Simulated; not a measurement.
# LiTaO3 (R3c): equation of state with a fit

Where is the equilibrium volume of LiTaO3 (R3c), and how stiff is it? Wanted for LiTaO3 (R3c): an equation of state with a fit.

Program: the Python package of the program. Level of theory: DFT PBE, plane waves, PAW. These are calculated values, not measurements.

## (1) The structure

It takes space group R3c (No. 161, trigonal). Conventional cell: a = 5.154 Å, b = 5.154 Å, c = 13.783 Å, α = 90.00°, β = 90.00°, γ = 120.00°. Li (site symmetry 3) is surrounded by 6 O at 2.04 to 2.31 Å. Ta (site symmetry 3) has 6 O at 1.91 to 2.07 Å in its first shell of neighbours. O (site symmetry 1) has 2 Ta at 1.91 to 2.07 Å and 2 Li at 2.04 to 2.31 Å in its first shell of neighbours.

The script holds or builds the structure itself.

## (2) The code

File litao3_eos.py:

```python
"""Energy against volume for LiTaO3, with a fit."""

import dft as az
import numpy as np
from scipy.optimize import curve_fit

XC = "pbe"
OCCUPATIONS = "fixed"
CUTOFF_EV = 500
MESH = (6, 6, 6)

vectors0 = np.array([
    [2.577, 1.487832, 4.594333],
    [-2.577, 1.487832, 4.594333],
    [0.0, -2.975663, 4.594333],
])
sites = [
    ("Li", [0.2808, 0.2808, 0.2808]),
    ("Li", [0.7808, 0.7808, 0.7808]),
    ("Ta", [0.0009, 0.0009, 0.0009]),
    ("Ta", [0.5009, 0.5009, 0.5009]),
    ("O", [0.11927, 0.3637, 0.72643]),
    ("O", [0.72643, 0.11927, 0.3637]),
    ("O", [0.3637, 0.72643, 0.11927]),
    ("O", [0.22643, 0.8637, 0.61927]),
    ("O", [0.8637, 0.61927, 0.22643]),
    ("O", [0.61927, 0.22643, 0.8637]),
]


def make_crystal(cell):
    crystal = az.Crystal(lattice=az.Lattice.of(cell))
    for symbol, position in sites:
        crystal = crystal.atom(symbol, position)
    return crystal

def vinet(v, e0, v0, b0, b1):
    eta = (v / v0) ** (1 / 3)
    return e0 + 2 * b0 * v0 / (b1 - 1) ** 2 * (2 - (5 + 3 * b1 * (eta - 1) - 3 * eta) * np.exp(-1.5 * (b1 - 1) * (eta - 1)))

# uniform scaling of the cell
volumes, energies, pressures = [], [], []
for scale in np.linspace(0.9, 1.1, 9):
    cell = vectors0 * scale ** (1 / 3)
    base = (
        make_crystal(cell).calculation()
        .pseudopotentials("paw")
        .functional(XC)
        .occupations(OCCUPATIONS)  # no smearing
        .basis(CUTOFF_EV)
        .kpoints(*MESH)  # sampling of the Brillouin zone
        .stress()
    )
    report = base.run().report
    volumes.append(abs(np.linalg.det(cell)) / len(sites))
    energies.append(report["free_energy_ev"] / len(sites))
    pressures.append(np.trace(report["stress_gpa"]) / 3)
    print(f"V = {volumes[-1]:8.4f} A^3/atom  F = {energies[-1]:.5f} eV/atom  P = {pressures[-1]:8.3f} GPa")

guess = (min(energies), volumes[int(np.argmin(energies))], 0.5, 4.5)
(e0, v0, b0, b1), _ = curve_fit(vinet, np.array(volumes), np.array(energies), p0=guess, maxfev=20000)
print(f"Vinet fit: V0 = {v0:.4f} A^3/atom, B0 = {160.21766 * b0:.1f} GPa, B1 = {b1:.2f}")
print("largest residual", round(1000 * float(np.abs(vinet(np.array(volumes), e0, v0, b0, b1) - energies).max()), 3), "meV/atom")
```

## (3) The input behind the calls

The engine receives this input (first run):

```yaml
crystal:
  lattice:
    - [2.4880661441287075, 1.4364860020765633, 4.435779740843336]
    - [-2.4880661441287075, 1.4364860020765633, 4.435779740843336]
    - [0.0, -2.8729710386637417, 4.435779740843336]
  atoms:
    - { symbol: Li, position: [0.2808, 0.2808, 0.2808] }
    - { symbol: Li, position: [0.7808, 0.7808, 0.7808] }
    - { symbol: Ta, position: [0.0009, 0.0009, 0.0009] }
    - { symbol: Ta, position: [0.5009, 0.5009, 0.5009] }
    - { symbol: O, position: [0.11927, 0.3637, 0.72643] }
    - { symbol: O, position: [0.72643, 0.11927, 0.3637] }
    - { symbol: O, position: [0.3637, 0.72643, 0.11927] }
    - { symbol: O, position: [0.22643, 0.8637, 0.61927] }
    - { symbol: O, position: [0.8637, 0.61927, 0.22643] }
    - { symbol: O, position: [0.61927, 0.22643, 0.8637] }
basis:
  ecutwfc: 500.0
kpoints:
  mp_grid:
    grid: [6, 6, 6]
hamiltonian:
  xc: pbe
  pseudopotentials:
    kind: paw
scf:
  occupations:
    method: fixed
output:
  stress: true
```

## (4) The run

Command:

```bash
> python litao3_eos.py
```

The program printed:

```text
V =   9.5123 A^3/atom  F = -2368.94674 eV/atom  P =   36.752 GPa
V =   9.7765 A^3/atom  F = -2368.99936 eV/atom  P =   27.268 GPa
V =  10.0407 A^3/atom  F = -2369.03732 eV/atom  P =   18.952 GPa
V =  10.3050 A^3/atom  F = -2369.06243 eV/atom  P =   11.656 GPa
V =  10.5692 A^3/atom  F = -2369.07626 eV/atom  P =    5.250 GPa
V =  10.8334 A^3/atom  F = -2369.08018 eV/atom  P =   -0.375 GPa
V =  11.0977 A^3/atom  F = -2369.07540 eV/atom  P =   -5.313 GPa
V =  11.3619 A^3/atom  F = -2369.06298 eV/atom  P =   -9.647 GPa
V =  11.6261 A^3/atom  F = -2369.04387 eV/atom  P =  -13.450 GPa
Vinet fit: V0 = 10.8145 A^3/atom, B0 = 217.6 GPa, B1 = 4.34
largest residual 0.008 meV/atom
```

Run time: 2 min. Hardware: 1 thread of Arm Neoverse V2, shared host; peak memory 0.52 GiB.

## (5) What changed from run to run

The engine's inputs for some of the other runs:

Run 4, against run 1:

```diff
@@ -3,3 +3,3 @@
-    - [2.4880661441287075, 1.4364860020765633, 4.435779740843336]
-    - [-2.4880661441287075, 1.4364860020765633, 4.435779740843336]
-    - [0.0, -2.8729710386637417, 4.435779740843336]
+    - [2.555343513934178, 1.4753286189459514, 4.555723334266106]
+    - [-2.555343513934178, 1.4753286189459514, 4.555723334266106]
+    - [0.0, -2.950656246295661, 4.555723334266106]
```

Run 6, against run 1:

```diff
@@ -3,3 +3,3 @@
-    - [2.4880661441287075, 1.4364860020765633, 4.435779740843336]
-    - [-2.4880661441287075, 1.4364860020765633, 4.435779740843336]
-    - [0.0, -2.8729710386637417, 4.435779740843336]
+    - [2.5982984865185275, 1.5001286898695514, 4.632304416166909]
+    - [-2.5982984865185275, 1.5001286898695514, 4.632304416166909]
+    - [0.0, -3.000256371474265, 4.632304416166909]
```

Run 7, against run 1:

```diff
@@ -3,3 +3,3 @@
-    - [2.4880661441287075, 1.4364860020765633, 4.435779740843336]
-    - [-2.4880661441287075, 1.4364860020765633, 4.435779740843336]
-    - [0.0, -2.8729710386637417, 4.435779740843336]
+    - [2.6192534115118775, 1.5122270243525573, 4.669663323194256]
+    - [-2.6192534115118775, 1.5122270243525573, 4.669663323194256]
+    - [0.0, -3.0244530323087573, 4.669663323194256]
```

## (6) Run by run

One row for each of the 9 runs:

| run | volume (Å³/atom) | energy from run 6 (meV/atom) | pressure (GPa) | gap on the mesh (eV) | SCF cycles | CPU time (s) |
| --- | --- | --- | --- | --- | --- | --- |
| 1 | 9.512 | 133.43 | 36.75 | 4.37 | 6 | 14 |
| 2 | 9.777 | 80.81 | 27.27 | 4.25 | 6 | 14 |
| 3 | 10.041 | 42.85 | 18.95 | 4.13 | 6 | 14 |
| 4 | 10.305 | 17.75 | 11.66 | 4.02 | 7 | 14 |
| 5 | 10.569 | 3.92 | 5.25 | 3.91 | 6 | 13 |
| 6 | 10.833 | 0.00 | -0.37 | 3.80 | 6 | 12 |
| 7 | 11.098 | 4.78 | -5.31 | 3.69 | 6 | 13 |
| 8 | 11.362 | 17.19 | -9.65 | 3.59 | 6 | 12 |
| 9 | 11.626 | 36.31 | -13.45 | 3.49 | 6 | 12 |

## (7) Results

```
                      quantity            value
                 runs compared                9
               range of energy  133.43 meV/atom
lowest point, volume (Å³/atom)           10.833
      equilibrium volume (fit)    10.81 Å³/atom
            bulk modulus (fit)          217 GPa
```

In words: A third-order Birch-Murnaghan fit through the 9 points (the script's own form differs a little) has its minimum at 10.81 Å³ an atom, 2.3 % above the typed cell, with a bulk modulus of 217 GPa and dB/dP = 4.3. From that minimum the energy rises by 133.5 meV an atom on the compressed side and 36.3 meV on the expanded side. What to keep in mind:
- No spin polarisation was allowed.
- Shape and fractional positions are held along the curve, so the bulk modulus is an upper value where they are free to relax.
- Pressure is positive in compression.
- Spin-orbit coupling, which matters for elements this heavy, is left out.
- At these settings the cell as given stands under about 5 GPa, so it isn't at this functional's equilibrium volume.
